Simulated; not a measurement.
# ThGe

The computed numbers are results of LDA, scalar-relativistic (no spin polarisation) in a plane-wave PAW code at 420 eV, 10×10×10 k-mesh, Gaussian smearing of 0.05 eV. The datasets are the program's generated set soft_2.

```
CELL_PARAMETERS angstrom
0.00000 2.98783 2.98783
2.98783 0.00000 2.98783
2.98783 2.98783 0.00000
ATOMIC_POSITIONS crystal
Th 0.50000 0.50000 0.50000
Ge 0.00000 0.00000 0.00000
```

The chain of runs began from a cell as deposited in COD, expanded in volume.

The cell is relaxed to zero pressure at this level.

The cell has space group Fm-3m (read at 0.01 Å). In it the stress is 0.00, 0.00, 0.00, 0.00, 0.00, 0.00 GPa and the largest force component 0.000 eV/Å. Each change below starts from this cell, without further relaxation. Stress is in GPa, positive in compression, in the order xx, yy, zz, yz, xz, xy; energies are counted from the cell above and are free energies with the smearing's entropy, which match forces and stress in a metal.

Question: One atom was moved along a Cartesian axis, and these forces appeared. Which atom, and about how far?
```tsv
atom	Fx (eV/Å)	Fy	Fz
Th1	-1.184	0.000	0.000
Ge2	1.184	0.000	0.000
```

Answer: Atom 1 (Th) is moved by 0.20 Å along x; the energy changes by 110.2 meV per cell. Moving the other atom the opposite way is the same thing.

Question: A single strain component, atoms carried along, gave the stress 0.64, 0.64, 5.17, 0.00, 0.00, 0.00. Which component, and about how large?

Answer: An engineering strain of -2 % in zz; the energy changes by 16.7 meV per cell.

Scalar-relativistic only: spin–orbit splittings of the heavy atoms' levels are missing. The relaxed cell is 4 % smaller in volume than the cell of this structure in the Crystallography Open Database (27.72 Å³/atom, 2004).

Run times: 3 timed runs behind this (LDA single point; inputs of 2 atoms) took 2.4 to 5.5 s of wall time each, on 4 threads of Arm Neoverse N1. Launch command: `dft run input.yaml --threads 4 --pin off --max-ram 4096MiB --backend cpu --events-out ev --progress --plain --runs-dir out`. The hosts were shared, so the times are rough. The program was a development build.
